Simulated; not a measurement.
# Sb: what the functional changes

How much do pressure and electronic structure of Sb hang on the functional? The cell is held and solved under LDA, PBEsol, r²SCAN. Some runs scale the volume too.

Method: DFT, scalar-relativistic, functionals as named in each step.

### Step 1. The system as given

It takes space group Fm-3m (No. 225, cubic). The conventional cell has a = 4.610 Å, b = 4.610 Å, c = 4.610 Å, α = 90.00°, β = 90.00°, γ = 90.00°. Sb (site symmetry m-3m) is surrounded by 12 Sb at 3.26 Å.

Structure file:

```xyz
1
Lattice="0.0000 2.3050 2.3050 2.3050 0.0000 2.3050 2.3050 2.3050 0.0000" Properties=species:S:1:pos:R:3 pbc="T T T"
Sb    0.0000    0.0000    0.0000
```

### Step 2. LDA, LAPW

input.yaml reads:

```yaml
crystal:
  lattice:
    - [0.0, 2.305, 2.305]
    - [2.305, 0.0, 2.305]
    - [2.305, 2.305, 0.0]
  atoms:
    - { symbol: Sb, position: [0.0, 0.0, 0.0] }
kpoints:
  mp_grid: { grid: [14, 14, 14] }
  band_path:
    path:
      - [0.0, 0.0, 0.0]
      - [0.5, 0.0, 0.5]
      - [0.625, 0.25, 0.625]
      - [0.375, 0.375, 0.75]
      - [0.0, 0.0, 0.0]
      - [0.5, 0.5, 0.5]
      - [0.5, 0.25, 0.75]
      - [0.5, 0.0, 0.5]
    npoints: 5
scf:
  occupations: { method: fermi_dirac, width: 0.03 }
hamiltonian:
  xc: lda
  pseudopotentials: { kind: all_electron, lapw: { basis_error: 0.00025 } }
output:
  forces: true
  stress: true
  eigenvalues: true
```

### Step 3. LDA, PAW

input.yaml: that of step 2 with these lines changed.

```diff
@@ -24,3 +24,3 @@
   xc: lda
-  pseudopotentials: { kind: all_electron, lapw: { basis_error: 0.00025 } }
+  pseudopotentials: { kind: paw }
 output:
@@ -29 +29,2 @@
   eigenvalues: true
+  efg: { contact_densities: true }
```

### Step 4. PBEsol, LAPW

input.yaml: that of step 3 with these lines changed.

```diff
@@ -23,4 +23,4 @@
 hamiltonian:
-  xc: lda
-  pseudopotentials: { kind: paw }
+  xc: pbesol
+  pseudopotentials: { kind: all_electron, lapw: { basis_error: 0.00025 } }
 output:
@@ -29,2 +29 @@
   eigenvalues: true
-  efg: { contact_densities: true }
```

### Step 5. PBEsol, PAW

input.yaml: that of step 4 with these lines changed.

```diff
@@ -24,3 +24,3 @@
   xc: pbesol
-  pseudopotentials: { kind: all_electron, lapw: { basis_error: 0.00025 } }
+  pseudopotentials: { kind: paw }
 output:
@@ -29 +29,2 @@
   eigenvalues: true
+  efg: { contact_densities: true }
```

### Step 6. PBEsol, LAPW, volume × 0.96

input.yaml reads:

```yaml
crystal:
  lattice:
    - [0.0, 2.2738475325, 2.2738475325]
    - [2.2738475325, 0.0, 2.2738475325]
    - [2.2738475325, 2.2738475325, 0.0]
  atoms:
    - { symbol: Sb, position: [0.0, 0.0, 0.0] }
kpoints:
  mp_grid: { grid: [14, 14, 14] }
scf:
  occupations: { method: fermi_dirac, width: 0.03 }
hamiltonian:
  xc: pbesol
  pseudopotentials: { kind: all_electron, lapw: { basis_error: 0.00025 } }
output:
  forces: true
  stress: true
  eigenvalues: true
```

### Step 7. PBEsol, PAW, volume × 0.96

input.yaml: that of step 6 with these lines changed.

```diff
@@ -13,3 +13,3 @@
   xc: pbesol
-  pseudopotentials: { kind: all_electron, lapw: { basis_error: 0.00025 } }
+  pseudopotentials: { kind: paw }
 output:
@@ -18 +18,2 @@
   eigenvalues: true
+  efg: { contact_densities: true }
```

### Step 8. r²SCAN, LAPW

input.yaml reads:

```yaml
crystal:
  lattice:
    - [0.0, 2.305, 2.305]
    - [2.305, 0.0, 2.305]
    - [2.305, 2.305, 0.0]
  atoms:
    - { symbol: Sb, position: [0.0, 0.0, 0.0] }
kpoints:
  mp_grid: { grid: [14, 14, 14] }
  band_path:
    path:
      - [0.0, 0.0, 0.0]
      - [0.5, 0.0, 0.5]
      - [0.625, 0.25, 0.625]
      - [0.375, 0.375, 0.75]
      - [0.0, 0.0, 0.0]
      - [0.5, 0.5, 0.5]
      - [0.5, 0.25, 0.75]
      - [0.5, 0.0, 0.5]
    npoints: 5
scf:
  occupations: { method: fermi_dirac, width: 0.03 }
hamiltonian:
  xc: r2scan
  pseudopotentials: { kind: all_electron, lapw: { basis_error: 0.00025 } }
output:
  forces: true
  stress: true
  eigenvalues: true
```

### Step 9. r²SCAN, PAW

input.yaml: that of step 8 with these lines changed.

```diff
@@ -24,3 +24,3 @@
   xc: r2scan
-  pseudopotentials: { kind: all_electron, lapw: { basis_error: 0.00025 } }
+  pseudopotentials: { kind: paw }
 output:
@@ -29 +29,2 @@
   eigenvalues: true
+  efg: { contact_densities: true }
```

(Steps that only read results are left out.)

Q: Predict the outcome of this session. Wanted: pressure, LDA; pressure, PBEsol; pressure, r²SCAN; pressure, PBEsol, LAPW, volume × 0.96.

**Answer**, as computed:

| quantity | value |
| --- | --- |
| pressure, LDA (LAPW) | 3.73 GPa |
| pressure, PBEsol (LAPW) | 5.11 GPa |
| pressure, r²SCAN (LAPW) | 8.00 GPa |
| pressure, PBEsol, LAPW, volume × 0.96 | 9.17 GPa |

**Reading.** LAPW pressures run LDA (3.7 GPa) < PBEsol (5.1 GPa) < r²SCAN (8.0 GPa); a lower pressure means a smaller equilibrium volume. Over the pairs set side by side here (LDA, PBEsol, PBEsol, r²SCAN), PAW stays within 0.03 GPa of LAPW. Spin-orbit coupling is left out, though the cell holds Sb; in elements this heavy it can shift bands and gaps by tenths of an eV.

Run times: 8 timed runs behind this took 1.8 to 6.8 s of wall time each (median 4 s), on one thread (processor not recorded). The program was a development build.
